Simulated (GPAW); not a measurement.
# BiTeBr (P3m1) in GPAW: settings compared

The runs below take BiTeBr through band structure, with r2SCAN, PBEsol.

Program: GPAW 26.7.0. These are calculated values, not measurements. Logs are shortened: lines on timing, memory, paths and dates and some standing lists are left out, and cuts for length are marked. The log counts tension as positive stress, the text compression.

**Experimental background.**

“Strongly spin-orbit coupled two-dimensional electron gas emerging near the surface of polar semiconductors”, 2012, arxiv:1212.1552 quotes, for a bulk crystal of BiTeBr: band gap 0.6 eV (optical).

The results are compared with them further down.

## (1) The crystal as given

Symmetry: P3m1, No. 156, trigonal system. Conventional cell: a = 4.310 Å, b = 4.310 Å, c = 6.808 Å, α = 90.00°, β = 90.00°, γ = 120.00°. Around Bi (site symmetry 3m) lie 3 Te at 3.03 Å and 3 Br at 3.11 Å. Te (site symmetry 3m) is surrounded by 3 Bi at 3.03 Å. Br (site symmetry 3m) is surrounded by 3 Bi at 3.11 Å.

The cell is a database's computed one.

## (2) Band structure, r2SCAN

Input file run.py:

```python
from ase import Atoms
from ase.dft.bandgap import bandgap
from ase.io import write
from ase.units import GPa
from gpaw import GPAW, PW

atoms = Atoms(['Bi', 'Te', 'Br'],
              cell=[[4.3096251506, 0.0, 0.0],
                    [-2.1548125753, 3.7322448612, 0.0],
                    [0.0, 0.0, 6.80777322]],
              scaled_positions=[[0.0, 0.0, 0.00614795],
                                [0.3333333333, 0.6666666667, 0.26093199],
                                [0.6666666667, 0.3333333333, 0.73292006]],
              pbc=True)

calc = GPAW(mode=PW(600),
            xc='MGGA_X_R2SCAN+MGGA_C_R2SCAN',
            kpts={'size': (6, 6, 3), 'gamma': True},
            occupations={'name': 'fermi-dirac', 'width': 0.05},
            nbands=25,
            convergence={'density': 1e-05, 'energy': 1e-05},
            maxiter=150,
            txt='gpaw.txt')
atoms.calc = calc
energy = atoms.get_potential_energy()
forces = atoms.get_forces()
stress = atoms.get_stress()
calc.write('gs.gpw')
write('result.traj', atoms)
print(f'Energy: {energy:.6f} eV')
print('Forces (eV/A):')
print(forces.round(4))
print('Stress (GPa):', (stress / GPa).round(3))
print('Fermi level:', round(calc.get_fermi_level(), 4), 'eV')
print(f'Gap: {bandgap(calc)[0]:.4f} eV, direct: {bandgap(calc, direct=True)[0]:.4f} eV')

path = atoms.cell.bandpath('GMKGALHA,LM,KH', npoints=60, eps=1e-4)
bs_calc = calc.fixed_density(kpts=path, symmetry='off', nbands=44,
                             convergence={'bands': 'CBM+6.0', 'eigenstates': 1e-6}, txt='bands.txt')
bs = bs_calc.band_structure()
bs.write('bs.json')
print(f'Gap on the path: {bandgap(bs_calc)[0]:.4f} eV')
```

Potentials or basis: GPAW PAW data sets (gpaw-data 1.2.1), pw.

On the command line:

```bash
$ OMP_NUM_THREADS=1 python run.py
```

gpaw.txt:

```text
__  _  _
 | _ |_)|_||  |
 |__||  | ||/\| - 26.7.0

Input parameters:
  mode=PW(ecut=600.0),
  convergence={'density': 1e-05, 'energy': 1e-05},
  kpts=MonkhorstPack(size=(6, 6, 3), gamma=True),
  maxiter=150,
  nbands=25,
  occupations=Occupations(name='fermi-dirac', width=0.05),
  xc=XC(name='MGGA_X_R2SCAN+MGGA_C_R2SCAN')

Diagonalizing LCAO Hamiltonian
Converting LCAO to pw mode

             Br

         Te

       Bi

Atoms  # Å, Bohr magnetons
|   | symbol |         x |        y |        z |    initial magnetic moments |
|---|--------|-----------|----------|----------|-----------------------------|
| 0 |     Bi |  0.000000 | 0.000000 | 0.041854 | ( 0.0000,  0.0000,  0.0000) |
| 1 |     Te | -0.000000 | 2.488163 | 1.776366 | ( 0.0000,  0.0000,  0.0000) |
| 2 |     Br |  2.154813 | 1.244082 | 4.989554 | ( 0.0000,  0.0000,  0.0000) |

Unit cell  # Å
| periodic |         x |        y |        z |  lengths |     angles |
|----------|-----------|----------|----------|----------|------------|
|      yes |  4.309625 | 0.000000 | 0.000000 | 4.309625 |  90.000000 |
|      yes | -2.154813 | 3.732245 | 0.000000 | 4.309625 |  90.000000 |
|      yes |  0.000000 | 0.000000 | 6.807773 | 6.807773 | 120.000000 |

Number of symmetries: 6
Symmetry operations  # r_c * U_cc + t_c -> r_c
|   | kind |            matrix            |
|---|------|------------------------------|
| 0 |  σ   |  1, 1, 0,  0,-1, 0,  0, 0, 1 |
| 1 |  E   |  1, 0, 0,  0, 1, 0,  0, 0, 1 |
| 2 |  C3  |  0, 1, 0, -1,-1, 0,  0, 0, 1 |
| 3 |  σ   |  0,-1, 0, -1, 0, 0,  0, 0, 1 |
| 4 |  σ   | -1, 0, 0,  1, 1, 0,  0, 0, 1 |
| 5 |  C3  | -1,-1, 0,  1, 0, 0,  0, 0, 1 |

BZ-sampling:
  Number of BZ points: 108
  Number of IBZ points: 17

  Monkhorst-Pack size: [6, 6, 3]
  Monkhorst-Pack shift: [0.08333333333333333, 0.08333333333333333, 0.0]

K-points  # in reciprocal-cell coordinates
|     |                                coordinates |     weight |
|-----|--------------------------------------------|------------|
|   0 | (  0.00000000,   0.00000000,   0.00000000) | 0.00925926 |
|   1 | (  0.00000000,   0.00000000,   0.33333333) | 0.01851852 |
|   2 | (  0.16666667,   0.00000000,  -0.33333333) | 0.05555556 |
|   3 | (  0.16666667,   0.00000000,   0.00000000) | 0.05555556 |
|   4 | (  0.16666667,   0.00000000,   0.33333333) | 0.05555556 |
|   5 | (  0.33333333,  -0.16666667,   0.00000000) | 0.05555556 |
|   6 | (  0.33333333,  -0.16666667,   0.33333333) | 0.11111111 |
|   7 | (  0.33333333,   0.00000000,  -0.33333333) | 0.05555556 |
|   8 | (  0.33333333,   0.00000000,   0.00000000) | 0.05555556 |
|   9 | (  0.33333333,   0.00000000,   0.33333333) | 0.05555556 |
| ... |                                            |            |
|  16 | (  0.50000000,   0.50000000,   0.33333333) | 0.05555556 |

Plane wave coefficients: 3693
Cutoff: 600.0 eV

Spin-components: 1 (collinear spins)
Bands:           25
Projectors:      16
Spin-degeneracy: 2
Datatype:        complex128

Parallelization:
  kpt:    1
  domain: 1
  band:   1

Density:
  Valence electrons: 28.0
  Components: 1
  Grid points: [25 25 40]
  Charge: 0.0  # |e|

Potential:
  Grid points: [25 25 40]

species:
  Bi:
    name:    Bismuth
    Z:       83.0
    valence: 15
    core:    68
    charge:  0.0  # [|e|]
    compensation charges:
      type: gauss
      rc: 0.38  # [Å]
      lmax: 2
    cutoffs:
      filter: 2.23  # [Å]
      core: 2.33  # [Å]
    projectors
    | kind |    occ | energy [eV] | rcut [Å] |
    |------|--------|-------------|----------|
    |   6s |  2.000 |     -14.385 |    1.286 |
    |   6p |  3.000 |      -4.580 |    1.275 |
    |   5d | 10.000 |     -27.119 |    1.349 |
    |    s |        |      12.827 |    1.286 |
    |    p |        |      22.631 |    1.275 |
    |    d |        |       0.093 |    1.349 |

    Using partial waves for Bi as LCAO basis

  Te:
    name:    Tellurium
    Z:       52.0
    valence: 6
    core:    46
    charge:  0.0  # [|e|]
    compensation charges:
      type: gauss
      rc: 0.36  # [Å]
      lmax: 2
    cutoffs:
      filter: 2.09  # [Å]
      core: 3.17  # [Å]
    projectors
    | kind |    occ | energy [eV] | rcut [Å] |
    |------|--------|-------------|----------|
    |   5s |  2.000 |     -15.089 |    1.180 |
    |   5p |  4.000 |      -5.955 |    1.196 |
    |    s |        |      12.123 |    1.180 |
    |    p |        |      21.256 |    1.196 |
    |    d |        |       0.000 |    1.238 |

    Using partial waves for Te as LCAO basis

  Br:
    name:    Bromine
    Z:       35.0
    valence: 7
    core:    28
    charge:  0.0  # [|e|]
    compensation charges:
      type: gauss
      rc: 0.35  # [Å]
      lmax: 2
    cutoffs:
      filter: 1.98  # [Å]
      core: 2.38  # [Å]
    projectors
    | kind |    occ | energy [eV] | rcut [Å] |
    |------|--------|-------------|----------|
    |   4s |  2.000 |     -20.121 |    1.111 |
    |   4p |  5.000 |      -7.861 |    1.111 |
    |    s |        |       7.091 |    1.111 |
    |    p |        |      19.351 |    1.111 |
    |    d |        |       0.000 |    1.111 |

    Using partial waves for Br as LCAO basis

Reference energy: -840541.314116  # eV

eigensolver:
  PPCG
  Converge bands: occupied
  niter=2

density mixing:
  MSR1-Mixer
  Pratt-step length: 0.05
  Maximum mixing coefficient: 0.75
  Old densities: 10
  SVD Regularization: 0.005
  Good broyden scale: 1.0
  Trust region scale: 1.0
  Backstep threshold: 4.0
  History deletion threshold: 6.0
  Fourier metric: weight=20.0, sigma=0.015

occupation numbers:
  Fermi-Dirac:
    width: 0.0500  # eV

poisson solver:
  ecut: 4800.0  # eV

xc functional:
  name: MGGA_X_R2SCAN+MGGA_C_R2SCAN with 2 nearest neighbor stencil

convergence criteria:
- Maximum integral of absolute [dens]ity change: 1e-05 electrons / valence electron
- Maximum [total energy] change in last 3 cyles: 1e-05 eV / valence electron
- Maximum integral of absolute [eigenst]ate change: 4e-08 eV^2 / valence electron
maximum number of iterations: 150

SCF iterations
|iter     | |      energy | eigst |  dens |
|---------|-|-------------|-------|-------|
|iter:   1| |  -58.882678 | -0.44 |       |
|iter:   2| |  -53.316890 | -1.79 | -1.28 |
|iter:   3| |  -55.229480 | -1.37 | -1.28 |
|iter:   4| |  -53.334493 | -1.37 | -0.98 |
|iter:   5| |  -53.144804 | -2.67 | -1.49 |
|iter:   6| |  -53.172699 | -2.83 | -1.80 |
|iter:   7| |  -53.157417 | -3.47 | -1.99 |
|iter:   8| |  -53.157395 | -5.01 | -2.90 |
|iter:   9| |  -53.157382c| -5.68 | -3.26 |
|iter:  10| |  -53.157387c| -6.65 | -3.85 |
|iter:  11| |  -53.157387c| -7.35 | -4.38 |
|iter:  12| |  -53.157387c| -8.00c| -4.92 |
|iter:  13| |  -53.157387c| -8.54c| -5.39c|

Converged in 13 steps
Energy contributions relative to reference atoms: (reference = -840541.314116)

Energy contributions:
  Kinetic:          26.523916
  Coulomb:         -25.517091
  Zero:             -1.624714
  External:          0.000000
  Xc:              -52.539498
  Entropy:          -0.000000
  Spinorbit:         0.000000
  ----------------------------
  Free energy:     -53.157387
  Extrapolated:    -53.157387

dipole moment: (-9.367573, -14.003076, -25.880415)  # |e|*Ang

Fermi level: 3.770
Eigenvalues  # (at kpt = [0.000, 0.000, 0.000])
| band index |      eig [eV] | occ [0-2] |
|------------|---------------|-----------|
|          0 |       -20.565 |     2.000 |
|        ... |               |           |
|          6 |        -9.275 |     2.000 |
|          7 |        -5.420 |     2.000 |
|          8 |         1.027 |     2.000 |
|          9 |         1.067 |     2.000 |
|         10 |         1.067 |     2.000 |
|         11 |         2.262 |     2.000 |
|         12 |         2.323 |     2.000 |
|         13 |         2.323 |     2.000 |
|         14 |         4.843 |     0.000 |
|         15 |         5.581 |     0.000 |
|         16 |         5.581 |     0.000 |
|         17 |         9.965 |     0.000 |
|         18 |        10.760 |     0.000 |
|         19 |        11.295 |     0.000 |
|         20 |        11.322 |     0.000 |
|         21 |        11.322 |     0.000 |
|        ... |               |           |
|         24 |        13.188 |     0.000 |

Gap: 1.738 eV
Transition (v -> c):
  (s=0, k=4, n=13, [0.17, 0.00, 0.33]) -> (s=0, k=1, n=14, [0.00, 0.00, 0.33])
Direct/indirect transitions are different
Direct gap: 1.802 eV
Transition at: (s=0, k=1, n=13, [0.00, 0.00, 0.33])

Forces  # eV/Ang
|        x |        y |        z |
|----------|----------|----------|
| -0.00000 | -0.00000 |  0.06028 |  # Bi   0
| -0.00000 |  0.00000 | -0.03911 |  # Te   1
|  0.00000 |  0.00000 | -0.02118 |  # Br   2

Stress tensor  # eV/Ang^3
|         x |         y |         z |
|-----------|-----------|-----------|
| -0.000678 |  0.000000 |  0.000000 |
|  0.000000 | -0.000678 |  0.000000 |
|  0.000000 |  0.000000 | -0.000425 |

# Writing to gs.gpw (mode='')
```

Run time: 8.6 min. Hardware: 1 thread of Intel Xeon at 2.50GHz (Skylake/Cascade Lake), shared host; peak memory 0.64 GiB.

What came out:

* Free energy: -53.1574 eV
* Pressure: 0.1 GPa
* Largest force: 0.060 eV/Å
* Band gap on the k mesh: 1.74 eV, indirect (least direct gap 1.80 eV)
* Band gap along the path: 1.51 eV, indirect (least direct gap 1.55 eV)

Forces on the atoms (eV/Å):
```
Bi   0.000  0.000  0.060
Te   0.000  0.000 -0.039
Br   0.000  0.000 -0.021
```

Levels at the corners of the path, in eV from the valence-band top:
```tsv
point	band 12	band 13	band 14	band 15	band 16	band 17
Γ	-0.74	-0.68	-0.68	1.84	2.58	2.58
M	-2.03	-1.08	-0.67	2.25	3.27	4.26
K	-2.18	-1.77	-1.09	3.52	4.21	4.29
Γ	-0.74	-0.68	-0.68	1.84	2.58	2.58
A	-0.60	-0.60	-0.04	1.51	2.40	2.40
L	-1.54	-1.38	-1.19	2.83	3.17	3.68
H	-1.38	-0.94	-0.52	2.52	3.45	3.78
A	-0.60	-0.60	-0.04	1.51	2.40	2.40
L	-1.54	-1.38	-1.19	2.83	3.17	3.68
M	-2.03	-1.08	-0.67	2.25	3.27	4.26
K	-2.18	-1.77	-1.09	3.52	4.21	4.29
H	-1.38	-0.94	-0.52	2.52	3.45	3.78
```

Caveat: the PAW data sets were made with another functional, which shifts forces and pressure a little; spin-orbit coupling is left out, which as a rule narrows the gap of such compounds by several tenths of an eV; the mesh misses the band edges, which the band path finds closer together.

## (3) Band structure, PBEsol

Changes to run.py since step 2:

```diff
@@ -4,3 +4,5 @@
 from ase.units import GPa
-from gpaw import GPAW, PW
+from gpaw import GPAW, PW, setup_paths
+
+setup_paths.insert(0, '.')
 
@@ -16,4 +18,4 @@
 calc = GPAW(mode=PW(600),
-            xc='MGGA_X_R2SCAN+MGGA_C_R2SCAN',
-            kpts={'size': (6, 6, 3), 'gamma': True},
+            xc='PBEsol',
+            kpts={'size': (7, 7, 4), 'gamma': True},
             occupations={'name': 'fermi-dirac', 'width': 0.05},
@@ -36,3 +38,3 @@
 
-path = atoms.cell.bandpath('GMKGALHA,LM,KH', npoints=60, eps=1e-4)
+path = atoms.cell.bandpath('GMKGALHA,LM,KH', npoints=80, eps=1e-4)
 bs_calc = calc.fixed_density(kpts=path, symmetry='off', nbands=44,
```

Potentials or basis: PAW data sets generated in the run's folder for this functional, pw.

On the command line:

```bash
$ gpaw-setup -f PBEsol Bi Br Te
$ OMP_NUM_THREADS=1 python run.py
```

Wall time 3.7 min (1 thread of Intel Xeon at 2.50GHz (Skylake/Cascade Lake), shared host); peak memory 0.55 GiB.

Results (log left out):

| Quantity | Value |
| --- | --- |
| Free energy | -11.8949 eV |
| Pressure | -1.2 GPa |
| Largest force | 0.113 eV/Å |
| Band gap on the k mesh | 1.19 eV, direct |
| Band gap along the path | 1.15 eV, indirect (least direct gap 1.19 eV) |

Forces in eV/Å, atoms in the order of the input:
```
Bi   0.000  0.000 -0.020
Te   0.000  0.000 -0.093
Br   0.000  0.000  0.113
```

Stress tensor (GPa, compression positive):
```
-1.21  0.00  0.00
 0.00 -1.21  0.00
 0.00  0.00 -1.07
```

Levels at the corners of the path, in eV from the valence-band top:
| point | band 12 | band 13 | band 14 | band 15 | band 16 | band 17 |
| --- | --- | --- | --- | --- | --- | --- |
| Γ | -0.75 | -0.59 | -0.59 | 1.53 | 2.38 | 2.38 |
| M | -1.95 | -0.95 | -0.61 | 1.92 | 3.02 | 3.95 |
| K | -2.06 | -1.67 | -1.05 | 3.26 | 3.92 | 3.94 |
| Γ | -0.75 | -0.59 | -0.59 | 1.53 | 2.38 | 2.38 |
| A | -0.50 | -0.50 | -0.04 | 1.15 | 2.20 | 2.20 |
| L | -1.50 | -1.26 | -1.09 | 2.52 | 2.86 | 3.44 |
| H | -1.24 | -0.83 | -0.48 | 2.23 | 3.09 | 3.49 |
| A | -0.50 | -0.50 | -0.04 | 1.15 | 2.20 | 2.20 |
| L | -1.50 | -1.26 | -1.09 | 2.52 | 2.86 | 3.44 |
| M | -1.95 | -0.95 | -0.61 | 1.92 | 3.02 | 3.95 |
| K | -2.06 | -1.67 | -1.05 | 3.26 | 3.92 | 3.94 |
| H | -1.24 | -0.83 | -0.48 | 2.23 | 3.09 | 3.49 |

Caveat: spin-orbit coupling is left out, which as a rule narrows the gap of such compounds by several tenths of an eV; this functional lacks dispersion, which binds the layers, so the pressure and a relaxed spacing across them are unreliable.

## (4) Band structure, PBEsol, spin-orbit coupling, no magnetisation

Changes to run.py since step 3:

```diff
@@ -1 +1,2 @@
+import numpy as np
 from ase import Atoms
@@ -5,2 +6,3 @@
 from gpaw import GPAW, PW, setup_paths
+from gpaw.spinorbit import soc_eigenstates
 
@@ -44 +46,7 @@
 print(f'Gap on the path: {bandgap(bs_calc)[0]:.4f} eV')
+
+soc = soc_eigenstates(bs_calc, theta=90, phi=0)
+np.savetxt('soc_bands.dat', soc.eigenvalues(), fmt='%.4f')
+mesh = soc_eigenstates('gs.gpw', theta=90, phi=0)
+np.savetxt('soc_mesh.dat', mesh.eigenvalues(), fmt='%.4f')
+print('Fermi level with spin-orbit coupling:', round(mesh.fermi_level, 4), 'eV')
```

On the command line:

```bash
$ gpaw-setup -f PBEsol Bi Br Te
$ OMP_NUM_THREADS=1 python run.py
```

Run time: 4.1 min. Hardware: 1 thread of Intel Xeon at 2.50GHz (Skylake/Cascade Lake), shared host; peak memory 0.6 GiB.

Results (log left out):

```
Free energy             : -11.8949 eV
Pressure                : -1.2 GPa
Largest force           : 0.113 eV/Å
Band gap on the k mesh  : 0.45 eV, indirect (least direct gap 0.46 eV)
Band gap along the path : 0.17 eV, direct
```

Forces in eV/Å, atoms in the order of the input:
```
Bi   0.000  0.000 -0.020
Te   0.000  0.000 -0.093
Br   0.000  0.000  0.113
```

Stress tensor (GPa, compression positive):
```
-1.21  0.00  0.00
 0.00 -1.21  0.00
 0.00  0.00 -1.07
```

Levels at the corners of the path, in eV from the valence-band top:
| point | band 24 | band 25 | band 26 | band 27 | band 28 | band 29 | band 30 | band 31 | band 32 | band 33 |
| --- | --- | --- | --- | --- | --- | --- | --- | --- | --- | --- |
| Γ | -1.72 | -0.55 | -0.55 | -0.39 | -0.39 | 0.36 | 0.36 | 2.18 | 2.18 | 2.93 |
| M | -2.27 | -1.36 | -1.36 | -0.71 | -0.71 | 1.23 | 1.24 | 2.95 | 2.95 | 3.93 |
| K | -2.21 | -2.03 | -1.84 | -1.38 | -1.23 | 2.14 | 2.63 | 3.45 | 4.11 | 4.13 |
| Γ | -1.72 | -0.55 | -0.55 | -0.39 | -0.39 | 0.36 | 0.36 | 2.18 | 2.18 | 2.93 |
| A | -1.48 | -0.32 | -0.32 | -0.22 | -0.22 | 0.21 | 0.22 | 1.95 | 1.95 | 2.75 |
| L | -2.03 | -1.37 | -1.37 | -1.25 | -1.25 | 1.64 | 1.64 | 2.80 | 2.80 | 3.58 |
| H | -1.41 | -1.18 | -1.08 | -0.80 | -0.70 | 1.26 | 1.94 | 2.40 | 3.35 | 3.58 |
| A | -1.48 | -0.32 | -0.32 | -0.22 | -0.22 | 0.21 | 0.22 | 1.95 | 1.95 | 2.75 |
| L | -2.03 | -1.37 | -1.37 | -1.25 | -1.25 | 1.64 | 1.64 | 2.80 | 2.80 | 3.58 |
| M | -2.27 | -1.36 | -1.36 | -0.71 | -0.71 | 1.23 | 1.24 | 2.95 | 2.95 | 3.93 |
| K | -2.21 | -2.03 | -1.84 | -1.38 | -1.23 | 2.14 | 2.63 | 3.45 | 4.11 | 4.13 |
| H | -1.41 | -1.18 | -1.08 | -0.80 | -0.70 | 1.26 | 1.94 | 2.40 | 3.35 | 3.58 |

Caveat: spin-orbit coupling was added after a scalar SCF, so levels and gaps hold it while energy, forces, pressure and moments don't; this program's spin-orbit splittings come out too wide for heavy elements; the mesh misses the band edges, which the band path finds closer together; this functional lacks dispersion, which binds the layers, so the pressure and a relaxed spacing across them are unreliable.

## (5) The runs side by side

```tsv
level	potentials or basis	spin	k mesh	band points	spin axis theta (degrees)	spin axis phi (degrees)	soc after scf	gap on the mesh (eV)	pressure (GPa)	largest force (eV/Å)
r2SCAN	GPAW PAW data sets (gpaw-data 1.2.1), pw	off	6 × 6 × 3	60	-	-	-	1.74	0.1	0.06
PBEsol	PAW data sets generated in the run's folder for this functional, pw	off	7 × 7 × 4	80	-	-	-	1.19	-1.2	0.11
PBEsol	PAW data sets generated in the run's folder for this functional, pw	SOC, no magnetisation	7 × 7 × 4	80	90	0	second variation	0.45	-1.2	0.11
```

Alike in all rows: task band structure; cell as given; cutoff (eV) 600; smearing fermi-dirac 0.05 eV.

Caveats: spin-orbit coupling is left out, which as a rule narrows the gap of such compounds by several tenths of an eV (some runs); the mesh misses the band edges, which the band path finds closer together (some runs); this functional lacks dispersion, which binds the layers, so the pressure and a relaxed spacing across them are unreliable (some runs); the PAW data sets were made with another functional, which shifts forces and pressure a little (some runs); spin-orbit coupling was added after a scalar SCF, so levels and gaps hold it while energy, forces, pressure and moments don't (some runs); this program's spin-orbit splittings come out too wide for heavy elements (some runs).

Total energies depend on the potentials used, so only differences within one code and one set of settings carry meaning.

## (6) Against experiment

Step 2. Measured gap of BiTeBr: 0.6 eV (optical; quoted in “Strongly spin-orbit coupled two-dimensional electron gas emerging near the surface of polar semiconductors”, 2012, arxiv:1212.1552). This calculation gives 1.51 eV (+0.91 eV). Spin-orbit coupling on Bi, Br, Te is left out. The value is that of r2SCAN, without temperature or zero-point motion. The cell is a database's relaxed one, not the measured one, which moves gaps too.

Step 3. Against the measured gap of BiTeBr, 0.6 eV (optical; quoted in “Strongly spin-orbit coupled two-dimensional electron gas emerging near the surface of polar semiconductors”, 2012, arxiv:1212.1552), the calculated 1.15 eV is off by +0.55 eV. Spin-orbit coupling on Bi, Br, Te is left out. The value is that of PBEsol, without temperature or zero-point motion. The cell is a database's relaxed one, not the measured one, which moves gaps too.

Step 4. A measured gap of BiTeBr is 0.6 eV (optical; quoted in “Strongly spin-orbit coupled two-dimensional electron gas emerging near the surface of polar semiconductors”, 2012, arxiv:1212.1552); the calculated 0.17 eV misses it by -0.43 eV. The value is that of PBEsol, without temperature or zero-point motion. Semilocal functionals fall short of measured gaps as a rule. The cell is a database's relaxed one, not the measured one, which moves gaps too.
